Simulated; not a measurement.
The cell is the one relaxed in the Materials Project (mp-753722), not relaxed further here; entries there can be hypothetical.

LiCuS2: DFT, PBEsol, all-electron LAPW, scalar-relativistic.

Command: `dft run input.yaml --threads 1 --pin off --max-ram 4096MiB --backend cpu --events-out ev --progress --plain --runs-dir out` The run took 4.4 min on 1 thread of Arm Neoverse V2, on a shared host, peak memory 2.5 GiB.

```yaml
crystal:
  lattice:
    - [3.866076, -1.710553, 0.0]
    - [3.866076, 1.710553, 0.0]
    - [-2.801074, 0.0, 5.372651]
  atoms:
    - { symbol: Li, position: [0.5, 0.5, 0.5] }
    - { symbol: Cu, position: [0.5, 0.5, 0.0] }
    - { symbol: S, position: [0.873162, 0.873162, 0.734335] }
    - { symbol: S, position: [0.126838, 0.126838, 0.265665] }
kpoints:
  mp_grid: { grid: [13, 13, 8] }
  band_path:
    path:
      - [0.0, 0.0, 0.0]
      - [-0.3122437749, 0.3122437749, 0.0]
      - [-0.6877562251, -0.3122437749, 0.0]
      - [-0.5, -0.5, 0.0]
      - [0.0, 0.0, 0.0]
      - [-0.5, -0.5, 0.5]
      - [-0.724477691, -0.275522309, 0.5]
      - [-0.275522309, 0.275522309, 0.5]
      - [0.0, 0.0, 0.5]
    npoints: 14
scf:
  occupations: { method: fermi_dirac, width: 0.03 }
hamiltonian:
  xc: pbesol
  pseudopotentials: { kind: all_electron, lapw: { basis_error: 0.001 } }
output:
  forces: true
  stress: true
  eigenvalues: true
  populations: true
  dos: { projected: true, de: 0.2, e_range: [-14, 8] }
```

Output:

```
Li: projections on atomic orbitals take those of the free atom 1s2 2s1, of charge +0.00 (hamiltonian.pseudopotentials.projection_atoms)
Cu: projections on atomic orbitals take those of the free atom 1s2 2s2 2p6 3s2 3p6 3d10 4s1, of charge +0.00 (hamiltonian.pseudopotentials.projection_atoms)
S: projections on atomic orbitals take those of the free atom 1s2 2s2 2p6 3s2 3p4, of charge +0.00 (hamiltonian.pseudopotentials.projection_atoms)
LAPW: plane waves up to 9.081 Å⁻¹, error target 1.0e-3 eV per atom; small_component_spin mean_spin; Li in spheres of 1.244 Å, 3 of its electrons in bands, Dirac shells []; S in spheres of 0.997 Å, 14 of its electrons in bands, Dirac shells []; Cu in spheres of 1.244 Å, 19 of its electrons in bands, Dirac shells []
Engine: dft
Pseudopotentials: kind: all_electron
Pseudopotential: Li, LAPW, valence charge 3, Koelling and Harmon's equation, gaussian nucleus
Pseudopotential: Cu, LAPW, valence charge 19, Koelling and Harmon's equation, gaussian nucleus
Pseudopotential: S, LAPW, valence charge 14, Koelling and Harmon's equation, gaussian nucleus
Functional definition: PBEsol
  exchange = pbesol_x
  correlation = pbesol_c
Crystal: 4 atoms, lattice volume = 71.060 Å³
Basis set: ecut = 314.1698924641004 eV, 887 PW (Γ), FFT grids on a1−a2, a2, a1+a3, exchange–correlation at level 2
Bands: 30, of which v1, the nominal top of the filled ones, is band 25 counted from 1 (24 counted from 0)
Symmetry: 4 space group operations
Space group: C2/m (ITA 12), of the structure as read, at distance tolerance 4.1e-5 Å
k-points: 371 of 1352
Non-local potential: Li, projectors of the file, none
Non-local potential: Cu, projectors of the file, none
Non-local potential: S, projectors of the file, none
Initial density: superposition of atomic densities (chi_scale 0.1, normalization cell, long waves kept (reshape's long-wave potential 0.05 eV rms))
Initial wavefunctions: plane waves of lowest kinetic energy (no species holds an atomic orbital)
Functional: x = pbesol(κ = 0.804, μ = 0.12345679012345678), c = pbesol(β = 0.046)
iter 1 solved again at ethr=1.87e-2 eV; its pass at ethr=1.00e-1 eV (dr2=9.37e0 eV) is discarded
SCF iter   1: F=—  HF=-66897.851533 eV  |F-HF|=—  |Δ(HF+E_count)|=         —  Δρ=7.68e-2  dr2=9.37e0  ethr=1.87e-2  ⟨swp⟩=2.0  Hψ=75765  notcnv=0
preconditioner: auto → Resta (q_TF=auto, 2.573 Å⁻¹)  ε∞=7.1  [insulator: Δε(μ)=0.476 eV  Ē_g=8.705 eV  σ=0.030 eV  W_gap=1.00  n_scr=22 (ndim 8)  ℏωp=21.6 eV  f_vac=0.033  D(μ)=0.00/eV (n_scr^D=0)  ε∞_Penn≈7.1]
SCF iter   2: F=—  HF=-66909.036837 eV  |F-HF|=—  |Δ(HF+E_count)|=    1.12e1  Δρ=6.01e-2  dr2=4.70e0  ethr=1.87e-2  ⟨swp⟩=3.0  Hψ=35561  notcnv=0
preconditioner: auto → LDOS  [metal: Δε(μ)=0.001 eV  Ē_g=13.039 eV  σ=0.030 eV  W_gap=0.01  n_scr=22 (ndim 8)  ℏωp=21.6 eV  f_vac=0.037  D(μ)=1.52/eV (n_scr^D=6)  β→1.0]
SCF iter   3: F=—  HF=-66897.423417 eV  |F-HF|=—  |Δ(HF+E_count)|=    1.16e1  Δρ=4.13e-2  dr2=2.32e0  ethr=9.39e-3  ⟨swp⟩=2.1  Hψ=28601  notcnv=0
iter 4 solved again at ethr=5.07e-5 eV; its pass at ethr=4.63e-3 eV (dr2=2.53e-2 eV) is discarded
SCF iter   4: F=—  HF=-66894.120935 eV  |F-HF|=—  |Δ(HF+E_count)|=    3.30e0  Δρ=5.13e-3  dr2=2.50e-2  ethr=5.07e-5  ⟨swp⟩=2.5  Hψ=58051  notcnv=0  defer=1
SCF iter   5: F=—  HF=-66894.117935 eV  |F-HF|=—  |Δ(HF+E_count)|=         —  Δρ=8.20e-4  dr2=5.82e-4  ethr=5.01e-5  ⟨swp⟩=2.0  Hψ=31919  notcnv=0
the basis was enlarged: its passes take 675.6 KiB over the memory plan, 1 of 1 planned eigensolver slots
SCF iter   6: F=—  HF=-66894.117169 eV  |F-HF|=—  |Δ(HF+E_count)|=   7.66e-4  Δρ=5.64e-4  dr2=4.45e-4  ethr=1.16e-6  ⟨swp⟩=3.0  Hψ=33499  notcnv=0
SCF iter   7: F=—  HF=-66894.117024 eV  |F-HF|=—  |Δ(HF+E_count)|=   1.45e-4  Δρ=2.09e-4  dr2=5.49e-5  ethr=8.90e-7  ⟨swp⟩=2.0  Hψ=30081  notcnv=0
SCF iter   8: F=—  HF=-66894.116990 eV  |F-HF|=—  |Δ(HF+E_count)|=   3.38e-5  Δρ=2.31e-5  dr2=6.02e-7  ethr=1.10e-7  ⟨swp⟩=2.1  Hψ=30101  notcnv=0
SCF iter   9: F=-66894.116989 eV  HF=-66894.116989 eV  |F-HF|=1.39e-7  |Δ(HF+E_count)|=   3.73e-7  Δρ=6.08e-6  dr2=7.75e-8  ethr=1.20e-9  ⟨swp⟩=3.0  Hψ=32322  notcnv=0
SCF 1 converged in 9 iterations: F = -66894.116989 eV  dr2 = 7.75e-8
NSCF: frozen V_eff on 113 k-points
SCF converged after 9 iterations
Free energy (F): -66894.116989 eV
Harris-Foulkes:  -66894.116989 eV  (|F-HF|=1.39e-7)
Internal energy: -66894.114243 eV  (E = F + TS)
E sigma→0 (E₀):  -66894.115616 eV
Entropy (-TS):   -0.002746 eV (-0.687 meV/atom)
Fermi energy:    6.055865 eV
--- Per-component energies (eV) ---
  E_band       = -3157.638084
  E_kinetic    = 67745.964701
  E_xc         = -3211.675345
  E_electrostatic = -131428.403599  (all electrons and nuclei)
  E_smearing   = -0.002746  (= −TS)
  E_closure    = 0.000000  (closes the sum)
  E_atoms      = -66876.919494  (free atoms, spherical and without spin; not in F)
  Σ components = -66894.116989   (vs F -66894.116989, Δ=0.00e0)
  Basis errors (estimates in eV, not in F): energy 3.7e-4 per atom: plane waves 3.3e-4 (1.9e-4 summed), levels above the bands 3.2e-105, relativity 1.1e-8, radial functions 4.4e-5, core shells 5.6e-10; eigenvalues (radial functions only) 4.1e-6; not estimated: angular momenta, meshes, grids; target (lapw.basis_error) 1.0e-3; muffin-tin radii Li 1.244 Å, S 0.997 Å, Cu 1.244 Å
--- Forces (eV/Å), atoms counted from 1 ---
  atom   1  Li     0.00000000     0.00000000     0.00000000
  atom   2  Cu     0.00000000     0.00000000     0.00000000
  atom   3  S      0.07128496     0.00000000     0.31106559
  atom   4  S     -0.07128496     0.00000000    -0.31106559
  max |Σ_I F_I| component: 5.55e-17 eV/Å
--- Stress (GPa, compression-positive) ---
       -1.437992       0.000000      -0.619197
        0.000000      -4.851229       0.000000
       -0.619197       0.000000      -4.540127
  P = ⅓ Tr σ = -3.6098 GPa (-36.098 kbar)
--- Band table (eV; the first three rows and the last of 371) ---
  k-point 0: bands = ["-198.8159", "-198.8159", "-143.9504", "-143.9504", "-143.9002", "-143.9002", "-143.7796", "-143.7796", "-106.4696", "-64.2161", "-64.1597", "-63.5907", "-38.5275", "-7.6604", "-5.4364", "0.0078", "1.4184", "2.9774", "3.2389", "3.3482", "3.5592", "3.8134", "4.9284", "5.8346", "6.9063", "6.9272", "9.7019", "10.6362", "12.1774", "12.6598"]
  k-point 1: bands = ["-198.8159", "-198.8159", "-143.9504", "-143.9504", "-143.9002", "-143.9002", "-143.7796", "-143.7796", "-106.4696", "-64.2161", "-64.1597", "-63.5907", "-38.5275", "-7.6058", "-5.5677", "0.2168", "1.4307", "2.9504", "3.2426", "3.3479", "3.5609", "3.8827", "4.8206", "5.7472", "6.6047", "7.0616", "9.8195", "10.7517", "12.1605", "12.7774"]
  k-point 2: bands = ["-198.8159", "-198.8159", "-143.9504", "-143.9504", "-143.9002", "-143.9002", "-143.7796", "-143.7796", "-106.4696", "-64.2161", "-64.1597", "-63.5907", "-38.5275", "-7.4464", "-5.8963", "0.7534", "1.4616", "2.8955", "3.2607", "3.3472", "3.5761", "4.0555", "4.6005", "5.5202", "5.8365", "7.4049", "10.0218", "11.0239", "12.2367", "13.1003"]
  k-point 370: bands = ["-198.8159", "-198.8159", "-143.9504", "-143.9504", "-143.9002", "-143.9002", "-143.7796", "-143.7796", "-106.4696", "-64.2161", "-64.1597", "-63.5907", "-38.5270", "-7.3987", "-5.2976", "0.1434", "1.4011", "1.8453", "2.5926", "3.2135", "3.4270", "3.9112", "4.5355", "5.2525", "5.8594", "7.4327", "9.9640", "11.5410", "12.7582", "14.4977"]
--- Löwdin populations: 4 sites ---
  site symbol       q [e]
     0     Li      2.3736
     1     Cu     28.1966
     2      S     16.5871
     3      S     16.5871
  spilling = 0.003992 (of n_electrons = 64.000000)
```

populations.tsv:

```
# site	symbol	l	j	q
# orbitals = lowdin
# n_electrons = 64.000000
# spilling = 0.003992
# projection_atom_Li: 1s2 2s1
# projection_atom_Cu: 1s2 2s2 2p6 3s2 3p6 3d10 4s1
# projection_atom_S: 1s2 2s2 2p6 3s2 3p4
0	Li	0_1S	-	1.993669
0	Li	0_2S	-	0.379969
1	Cu	0_1S	-	1.999991
1	Cu	0_2S	-	1.999550
1	Cu	0_3S	-	1.988108
1	Cu	0_4S	-	0.656557
1	Cu	1_2P	-	5.999996
1	Cu	1_3P	-	5.999095
1	Cu	2_3D	-	9.553327
2	S	0_1S	-	1.999941
2	S	0_2S	-	1.996104
2	S	0_3S	-	1.832724
2	S	1_2P	-	5.999587
2	S	1_3P	-	4.758763
3	S	0_1S	-	1.999941
3	S	0_2S	-	1.996104
3	S	0_3S	-	1.832724
3	S	1_2P	-	5.999587
3	S	1_3P	-	4.758763
```
